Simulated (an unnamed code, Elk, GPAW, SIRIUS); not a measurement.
**Fitting the PBEsol energy curve of TiRh**

Symmetry: Pm-3m, No. 221, cubic system. Conventional cell: a = 3.115 Å, b = 3.115 Å, c = 3.115 Å, α = 90.00°, β = 90.00°, γ = 90.00°. Rh (site symmetry m-3m) is surrounded by 8 Ti at 2.70 Å. Around Ti (site symmetry m-3m) lie 8 Rh at 2.70 Å.

The cell comes from a database or a generator and needn't be the stable form of this composition.

The cell was scaled at fixed shape and fractions and run with Elk, all-electron APW+lo, large basis; PBEsol, k mesh 9 × 9 × 9 on the cell of 2 atoms, fermi-dirac occupations of 0.05 eV, no spin polarisation, no spin-orbit coupling. Energies are those that the program minimises, any entropy of the smearing included. For a metal such a mesh isn't converged to the digits shown.

```tsv
V (Å³/atom)	energy over the lowest row (meV/atom)
14.2088	3.66
14.5111	0.00
14.8134	4.45
15.1157	16.15
15.4180	34.30
15.7203	?
16.0227	87.36
```

Fit the third-order Birch-Murnaghan form, give V0, B0 and B′, and predict the energy left open.

With y = (V0/V)^(2/3), E = E0 + (9 V0 B0/16) [(y - 1)³ B′ + (y - 1)² (6 - 4y)]. Least squares through the rows shown give V0 = 14.4907 Å³/atom, E0 = -0.02 meV, B0 = 207.3 GPa (1 eV/Å³ = 160.218 GPa) and B′ = 4.43, with a largest miss of 0.03 meV. At V = 15.7203 the form with these constants gives 58.22 meV; the run gave 58.25 meV an atom. Other set-ups at this level, from all their volumes (Å³/atom, GPa): GPAW, PAW data sets generated for this functional: V0 14.597, B0 206.2; the unnamed code, all-electron LAPW, scalar-relativistic: V0 14.489, B0 207.5; SIRIUS, all-electron FP-LAPW, apw+lo standard: V0 14.481, B0 204.6; SIRIUS, PseudoDojo 0.4.1 PBEsol standard (scalar relativistic): V0 14.501, B0 207.6.

Wall times with 2 atoms in the input: PBEsol equation of state in the unnamed code, 87 s on one thread, on Arm Neoverse V1 or Arm Neoverse V2. The hosts were shared with other jobs. The unnamed code was a development build.
